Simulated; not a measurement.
Crystal: HfTaN2.

```
Ta Hf N
1.0
     1.58632    0.91586    5.13439
    -1.58632    0.91586    5.13439
     0.00000   -1.83172    5.13439
Ta Hf N
1 1 2
Direct
  0.50000 0.50000 0.50000
  0.00000 0.00000 0.00000
  0.74970 0.74970 0.74970
  0.25030 0.25030 0.25030
```

The cell comes from a database or a generator and needn't be the stable form of this composition.

Base run:

| Property | Result |
| --- | --- |
| Program | unnamed code |
| Functional | PBEsol |
| Potentials or basis | all-electron LAPW, scalar-relativistic |
| Cutoff | 324 eV (chosen from the basis error) |
| Basis error allowed | 0.002 eV/atom |
| k mesh | 10 × 10 × 10 |
| Occupations | fermi-dirac, width 0.05 eV |
| Spin | no spin polarisation |
| Hubbard terms | Hf d U = 2 eV, Ta d U = 2 eV |

Its results: band gap on the k mesh none (metal or under the smearing width); pressure -5.2 GPa; largest force 0.106 eV/Å.

Task: After a change of settings the same cell gave: band gap on the k mesh none (metal or under the smearing width); pressure -2.5 GPa; largest force 0.100 eV/Å. Which change was it?
A. hubbard terms from Hf d U = 2 eV, Ta d U = 2 eV to none
B. hubbard terms from Hf d U = 2 eV, Ta d U = 2 eV to Hf d U = 4 eV, Ta d U = 4 eV
C. hubbard terms from Hf d U = 2 eV, Ta d U = 2 eV to Hf d U = 6 eV, Ta d U = 6 eV

Result: B.

Caveats: U is the effective U less J, on atomic orbitals that reach past the spheres; U without spin polarisation on a metal has little footing.

Time and hardware: 5 timed runs behind this (inputs of 4 atoms) needed 64 s to 8.1 min of wall time each (median 76 s), on 2 threads of Arm Neoverse V2. Launch command: `dft run input.yaml --threads 2 --pin off --max-ram 8192MiB --backend cpu --events-out ev --progress --plain --runs-dir out`. The hosts were shared, so the times are rough. The program was a development build.
